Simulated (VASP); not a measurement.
Input of a VASP 6.6.1 run:

The input INCAR:

```
PREC = Accurate
ENCUT = 520
EDIFF = 1E-7
ISMEAR = -1
SIGMA = 0.05
LREAL = False
LASPH = True
NELM = 60
ALGO = Normal
ISIF = 2
LWAVE = False
LCHARG = False
GGA = PE
NBANDS = 26
```

KPOINTS

```
regular mesh
0
Gamma
  6 6 5
```

Contents of POSCAR:

```
InGaAs2
1.0
    4.2250012014      0.0000000000      0.0000000000
    0.0000000000      4.2250012014      0.0000000000
    0.0000000000      0.0000000000      5.9621480000
In As Ga
1 2 1
Direct
    0.0012600000      0.0085920000      0.4988470000
    0.0111330000      0.5085470000      0.2272630000
    0.5047000000     -0.0019120000      0.7639480000
    0.5028540000      0.4851790000     -0.0075770000
```

Potentials or basis: VASP PAW PBE potentials, release 64 (In_d, As, Ga_d).

Command:

```bash
$ cat potpaw_PBE.64/In_d/POTCAR potpaw_PBE.64/As/POTCAR potpaw_PBE.64/Ga_d/POTCAR > POTCAR
$ mpirun -np 1 vasp_std > vasp.out
```

Question: Predict the band gap on the k mesh.

Answer: None (metal or under the smearing width).

Question: Predict the pressure.

Answer: 0.1 GPa.

Forces in eV/Å, atoms in the order of the input:
```
In   0.122  0.041 -0.225
As  -0.247 -0.102 -0.060
As  -0.091 -0.313  0.039
Ga   0.217  0.374  0.246
```

Time and hardware: the PBE single point behind this (4 atoms in its input) took 88 s on one MPI rank of Intel Xeon 6975P-C (Granite Rapids). The host was shared with other jobs, which can slow a run.
